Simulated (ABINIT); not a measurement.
# SrGaSnH (P3m1) in ABINIT: single point with PBE

Aim: the single point of SrGaSnH with PBE.

Everything below comes from runs of ABINIT 10.8.3 (patched build). Logs are shortened: lines on timing, memory, paths and dates and some standing lists are left out, and cuts for length are marked. The log counts tension as positive stress, the text compression.

## Step 1: Starting point

The structure is trigonal, space group P3m1 (No. 156). Conventional cell: a = 4.483 Å, b = 4.483 Å, c = 5.191 Å, α = 90.00°, β = 90.00°, γ = 120.00°. Sn (site symmetry 3m) has 3 Ga at 2.70 Å as nearest neighbours. Sr (site symmetry 3m) has 3 H at 2.61 Å as nearest neighbours. Ga (site symmetry 3m) is surrounded by 1 H at 1.74 Å. H (site symmetry 3m) is surrounded by 1 Ga at 1.74 Å.

## Step 2: Single point, PBE

Contents of run.abi:

```
# Pseudopotentials
pp_dirpath "./"
pseudos "Sn.upf, Sr.upf, Ga.upf, H.upf"

# Structure
acell 3*1.0
rprim
     8.4714532441     0.0000000000     0.0000000000
    -4.2357266220     7.3364937163     0.0000000000
     0.0000000000     0.0000000000     9.8099462582
ntypat 4
znucl 50 38 31 1
natom 4
typat 1 2 3 4
xred
     0.3333333333     0.6666666667     0.4521000000
     0.0000000000     0.0000000000     0.0000000000
     0.6666666667     0.3333333333     0.6006000000
     0.6666666667     0.3333333333     0.9366000000

# Plane-wave basis
ecut 57.0

# k points
kptopt 1
ngkpt 5 5 4
nshiftk 1
shiftk 0.0 0.0 0.0

# Exchange and correlation
ixc 11

# Bands and occupations
nband 33
occopt 3
tsmear 0.05 eV

# SCF cycle
nstep 100
tolvrs 1.0e-10

# Output
iomode 3
prtwf 0
prteig 0
prtebands 0
enunit 1
prtden 1
prtvha 1
prtvclmb 1
prtpot 1
prtelf 1
```

Potentials or basis: PseudoDojo NC SR PBE v0.4 stringent.

The run is started by

```console
> abinit run.abi > log 2>&1
```

run.abo:

```text
.Version 10.8.3 of ABINIT
 Symmetries : space group P3 m 1 (#156); Bravais hP (primitive hexag.)
================================================================================
 Values of the parameters that define the memory need of the present run
     intxc =       0    ionmov =       0      iscf =       7    lmnmax =       6
     lnmax =       6     mgfft =      72  mpssoang =       3    mqgrid =    3335
     natom =       4  nloc_mem =       1    nspden =       1   nspinor =       1
    nsppol =       1      nsym =       6    n1xccc =    2501    ntypat =       4
    occopt =       3   xclevel =       2
       mpw =       12564          nfft =      259200          nkpt =          17
================================================================================
================================================================================

--------------------------------------------------------------------------------
------------- Echo of variables that govern the present computation ------------
--------------------------------------------------------------------------------
 -outvars: echo values of preprocessed input variables --------
            acell      1.0000000000E+00  1.0000000000E+00  1.0000000000E+00 Bohr
              amu      1.18710000E+02  8.76200000E+01  6.97230000E+01
                       1.00794000E+00
             ecut      5.70000000E+01 Hartree
           enunit           1
              ixc          11
         kptrlatt        5    0    0      0    5    0      0    0    4
          kptrlen      3.92397850E+01
            natom           4
            nband          33
            ngfft          60      60      72
             nkpt          17
            nstep         100
             nsym           6
           ntypat           4
           occopt           3
        prtebands           0
           prteig           0
           prtelf           1
           prtpot           1
         prtvclmb           1
           prtvha           1
            prtwf           0
            rprim      8.4714532441E+00  0.0000000000E+00  0.0000000000E+00
                      -4.2357266220E+00  7.3364937163E+00  0.0000000000E+00
                       0.0000000000E+00  0.0000000000E+00  9.8099462582E+00
          spgroup         156
           tolvrs      1.00000000E-10
           tsmear      1.83746611E-03 Hartree
            typat      1  2  3  4
           xangst     -2.0650593023E-10  2.5882035201E+00  2.3469415184E+00
                      -2.2414501839E-10  1.2941018671E-10  0.0000000000E+00
                       2.2414499983E+00  1.2941017601E+00  3.1178347179E+00
                       2.2414499983E+00  1.2941017601E+00  4.8620779167E+00
            xcart     -3.9023965150E-10  4.8909958111E+00  4.4350767033E+00
                      -4.2357269725E-10  2.4454981078E-10  0.0000000000E+00
                       4.2357266216E+00  2.4454979057E+00  5.8918537227E+00
                       4.2357266216E+00  2.4454979057E+00  9.1879956654E+00
             xred      3.3333333330E-01  6.6666666670E-01  4.5210000000E-01
                      -3.3333336091E-11  3.3333336091E-11  0.0000000000E+00
                       6.6666666663E-01  3.3333333337E-01  6.0060000000E-01
                       6.6666666663E-01  3.3333333337E-01  9.3660000000E-01
            znucl       50.00000   38.00000   31.00000    1.00000

================================================================================

 chkinp: Checking input parameters for consistency.

================================================================================
== DATASET  1 ==================================================================

--- !DatasetInfo
iteration_state: {dtset: 1, }
dimensions: {natom: 4, nkpt: 17, mband: 33, nsppol: 1, nspinor: 1, nspden: 1, mpw: 12564, }
cutoff_energies: {ecut:  57.0, pawecutdg:  -1.0, }
electrons: {nelect:   5.40000000E+01, charge:   0.00000000E+00, occopt:   3.00000000E+00, tsmear:   1.83746611E-03, }
meta: {optdriver: 0, ionmov: 0, optcell: 0, iscf: 7, paral_kgb: 0, }
...

 Exchange-correlation functional for the present dataset will be:
  GGA: Perdew-Burke-Ernzerhof functional - ixc=11
  J.P.Perdew, K.Burke, M.Ernzerhof, PRL 77, 3865 (1996)

 Real(R)+Recip(G) space primitive vectors, cartesian coordinates (Bohr,Bohr^-1):
 R(1)=  8.4714532  0.0000000  0.0000000  G(1)=  0.1180435  0.0681524  0.0000000
 R(2)= -4.2357266  7.3364937  0.0000000  G(2)=  0.0000000  0.1363049  0.0000000
 R(3)=  0.0000000  0.0000000  9.8099463  G(3)=  0.0000000  0.0000000  0.1019374
 Unit cell volume ucvol=  6.0969565E+02 bohr^3
 Angles (23,13,12)=  9.00000000E+01  9.00000000E+01  1.20000000E+02 degrees

 getcut: wavevector=  0.0000  0.0000  0.0000  ngfft=  60  60  72
[... 75 lines left out ...]
- [  0.0000000,   0.0000000,   9.8099463, ]
lattice_lengths: [   8.47145,    8.47145,    9.80995, ]
lattice_angles: [ 90.000,  90.000, 120.000, ] # degrees, (23, 13, 12)
lattice_volume:   6.0969565E+02
convergence: {deltae:  2.785E-12, res2:  2.363E-11, residm:  3.299E-05, diffor: null, }
etotal    :  -5.04777400E+02
entropy   :   0.00000000E+00
fermie    :   2.59817336E-01
cartesian_stress_tensor: # hartree/bohr^3
- [ -3.55121881E-06,  -6.17428437E-14,   0.00000000E+00, ]
- [ -6.17428437E-14,  -3.55121866E-06,   0.00000000E+00, ]
- [  0.00000000E+00,   0.00000000E+00,   1.35311181E-05, ]
pressure_GPa:  -6.3046E-02
xred      :
- [  3.3333E-01,   6.6667E-01,   4.5210E-01, Sn]
- [ -3.3333E-11,   3.3333E-11,   0.0000E+00, Sr]
- [  6.6667E-01,   3.3333E-01,   6.0060E-01, Ga]
- [  6.6667E-01,   3.3333E-01,   9.3660E-01,  H]
cartesian_forces: # hartree/bohr
- [  1.74817098E-28,   1.19281735E-28,   4.84945985E-05, ]
- [ -7.94623173E-29,  -2.75265542E-29,  -3.41672746E-04, ]
- [ -7.94623173E-29,  -2.75265542E-29,   2.64809457E-04, ]
- [ -1.58924635E-29,  -6.42286264E-29,   2.83686906E-05, ]
force_length_stats: {min:   2.83686906E-05, max:   3.41672746E-04, mean:   1.70836373E-04, }
...

 Integrated electronic density in atomic spheres:
 ------------------------------------------------
 Atom  Sphere_radius  Integrated_density
    1        2.00000         18.53849393
    2        2.00000          6.72811053
    3        2.00000         18.81784268
    4        2.00000          1.39666039
================================================================================

 ----iterations are completed or convergence reached----

 Mean square residual over all n,k,spin=   66.685E-09; max=  32.994E-06
 reduced coordinates (array xred) for    4 atoms
       0.333333333300      0.666666666700      0.452100000000
      -0.000000000033      0.000000000033      0.000000000000
       0.666666666633      0.333333333367      0.600600000000
       0.666666666633      0.333333333367      0.936600000000
 rms dE/dt=  1.2390E-03; max dE/dt=  3.5354E-03; dE/dt below (all hartree)
    1      -0.000000000000      0.000000000000     -0.000292163877
    2       0.000000000000      0.000000000000      0.003535356803
    3       0.000000000000      0.000000000000     -0.002414201011
    4      -0.000000000000      0.000000000000     -0.000094729802

 cartesian coordinates (angstrom) at end:
    1     -0.00000000020651     2.58820352010622     2.34694151841802
    2     -0.00000000022415     0.00000000012941     0.00000000000000
    3      2.24144999826805     1.29410176011782     3.11783471789840
    4      2.24144999826805     1.29410176011782     4.86207791672268

 cartesian forces (hartree/bohr) at end:
    1      0.00000000000000     0.00000000000000     0.00004849459847
    2     -0.00000000000000    -0.00000000000000    -0.00034167274584
    3     -0.00000000000000    -0.00000000000000     0.00026480945674
    4     -0.00000000000000    -0.00000000000000     0.00002836869062
 frms,max,avg= 1.2583747E-04 3.4167275E-04   0.000E+00  0.000E+00 -1.871E-05 h/b

 cartesian forces (eV/Angstrom) at end:
    1      0.00000000000000     0.00000000000000     0.00249369251657
    2     -0.00000000000000    -0.00000000000000    -0.01756951900320
    3     -0.00000000000000    -0.00000000000000     0.01361704976219
    4     -0.00000000000000    -0.00000000000000     0.00145877672444
 frms,max,avg= 6.4708228E-03 1.7569519E-02   0.000E+00  0.000E+00 -9.622E-04 e/A
 length scales=  1.000000000000  1.000000000000  1.000000000000 bohr
              =  0.529177210544  0.529177210544  0.529177210544 angstroms
 Fermi (or HOMO) energy (eV) =   7.06999   Average Vxc (eV)=  -9.61565
 Eigenvalues (   eV  ) for nkpt=  17  k points:
 kpt#   1, nband= 33, wtk=  0.01000, kpt=  0.0000  0.0000  0.0000 (reduced coord)
-137.04497 -122.19120  -87.78338  -87.76768  -87.76768  -77.97580  -77.97580  -77.93661
 -29.05687  -14.19621  -14.19621  -14.12904  -14.12904  -14.11904  -11.13351  -11.00647
 -11.00647   -8.16881   -8.10993   -8.10993   -8.08090   -8.08090   -2.91331    1.96677
   4.90890    6.28097    6.28097    7.54557    9.78558    9.78558   10.17786   10.57660
  10.57878
 prteigrs : prtvol=0 or 1, do not print more k-points.

--- !EnergyTerms
iteration_state     : {dtset: 1, }
comment             : Components of total free energy in Hartree
kinetic             :  2.07105625332015E+02
hartree             :  2.15435728376262E+02
xc                  : -6.15983550216020E+01
Ewald energy        : -2.26368344793030E+02
psp_core            :  5.52568777263672E+00
local_psp           : -5.84495847002261E+02
non_local_psp       : -6.03818803580849E+01
internal            : -5.04777385694066E+02
'-kT*entropy'       : -1.46149584805397E-05
total_energy        : -5.04777400309024E+02
total_energy_eV     : -1.37356928080510E+04
band_energy         : -6.73808529851183E+01
...

 Cartesian components of stress tensor (hartree/bohr^3)
  sigma(1 1)= -3.55121881E-06  sigma(3 2)=  0.00000000E+00
  sigma(2 2)= -3.55121866E-06  sigma(3 1)=  0.00000000E+00
  sigma(3 3)=  1.35311181E-05  sigma(2 1)= -6.17428437E-14

-Cartesian components of stress tensor (GPa)         [Pressure= -6.3046E-02 GPa]
- sigma(1 1)= -1.04480465E-01  sigma(3 2)=  0.00000000E+00
- sigma(2 2)= -1.04480460E-01  sigma(3 1)=  0.00000000E+00
- sigma(3 3)=  3.98099239E-01  sigma(2 1)= -1.81653718E-09

== END DATASET(S) ==============================================================
================================================================================

 -outvars: echo values of variables after computation  --------
            acell      1.0000000000E+00  1.0000000000E+00  1.0000000000E+00 Bohr
           etotal     -5.0477740031E+02
            fcart      1.7481709809E-28  1.1928173476E-28  4.8494598472E-05
                      -7.9462317313E-29 -2.7526554174E-29 -3.4167274584E-04
                      -7.9462317313E-29 -2.7526554174E-29  2.6480945674E-04
                      -1.5892463463E-29 -6.4228626408E-29  2.8368690623E-05
            rprim      8.4714532441E+00  0.0000000000E+00  0.0000000000E+00
                      -4.2357266220E+00  7.3364937163E+00  0.0000000000E+00
                       0.0000000000E+00  0.0000000000E+00  9.8099462582E+00
           strten     -3.5512188141E-06 -3.5512186593E-06  1.3531118111E-05
                       0.0000000000E+00  0.0000000000E+00 -6.1742843738E-14
           xangst     -2.0650593023E-10  2.5882035201E+00  2.3469415184E+00
                      -2.2414501839E-10  1.2941018671E-10  0.0000000000E+00
                       2.2414499983E+00  1.2941017601E+00  3.1178347179E+00
                       2.2414499983E+00  1.2941017601E+00  4.8620779167E+00
             xred      3.3333333330E-01  6.6666666670E-01  4.5210000000E-01
                      -3.3333336091E-11  3.3333336091E-11  0.0000000000E+00
                       6.6666666663E-01  3.3333333337E-01  6.0060000000E-01
                       6.6666666663E-01  3.3333333337E-01  9.3660000000E-01
 Calculation completed.
```

It took 6.9 min on 1 thread of Arm Neoverse V2, shared host; peak memory 0.24 GiB.

Results:

```
Free energy                                           : -13735.6928 eV
Pressure                                              : -0.1 GPa
Largest force                                         : 0.018 eV/Å
Band gap on the k mesh                                : 0.40 eV, direct
Valence electrons inside the program's atomic spheres : Sn 18.54; Sr 6.73; Ga 18.82; H 1.40
```

Forces on the atoms (eV/Å):
```
Sn   0.000  0.000  0.002
Sr   0.000  0.000 -0.018
Ga   0.000  0.000  0.014
H    0.000  0.000  0.001
```

Stress tensor (GPa, compression positive):
```
 0.10  0.00  0.00
 0.00  0.10  0.00
 0.00  0.00 -0.40
```

Levels at points of the mesh, in eV from the valence-band top:
```
           k point  band 25  band 26  band 27  band 28  band 29  band 30
(0.00, 0.00, 0.00)    -1.96    -0.59    -0.59     0.68     2.92     2.92
(0.00, 0.00, 0.50)    -0.37     0.00     0.00     0.40     1.39     1.39
```

Caveat: spin-orbit coupling is left out, which moves the levels of the heavy elements; an odd mesh through Γ misses points on the zone boundary, where band edges often lie.
